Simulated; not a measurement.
Method: DFT PBEsol, scalar-relativistic, plane waves, PAW.

Settings: cutoff 420 eV, Γ-centred mesh 12×12×6 on the computed 4-atom cell, Gaussian smearing of 0.05 eV; no spin polarisation.

```
In P
1.0
     4.10667    0.00000    0.00000
    -2.05334    3.55648    0.00000
     0.00000    0.00000    7.35477
In P
2 2
Direct
  0.66667 0.33333 0.52213
  0.33333 0.66667 0.02213
  0.66667 0.33333 0.85287
  0.33333 0.66667 0.35287
```

Is this geometry at equilibrium? Which atom feels the largest force?

It isn't. Atom 1 (In) feels (0.00, 0.00, -2.01) eV/Å, 2.014 eV/Å in size, and symmetry-related atoms feel the same size.

Give all forces and the stress.

```csv
atom,Fx,Fy,Fz
In1,0.000,0.000,-2.014
In2,0.000,0.000,-2.014
P3,0.000,0.000,2.014
P4,0.000,0.000,2.014
```
Stress (GPa, compression positive):
```
-3.21  0.00  0.00
 0.00 -3.21  0.00
 0.00  0.00 -3.75
```

This wurtzite form isn't the usual stable structure of the compound.

Timing: the PBEsol single point behind this (4 atoms in its input) took 13 s of wall time on one thread (processor not recorded). The program was a development build.
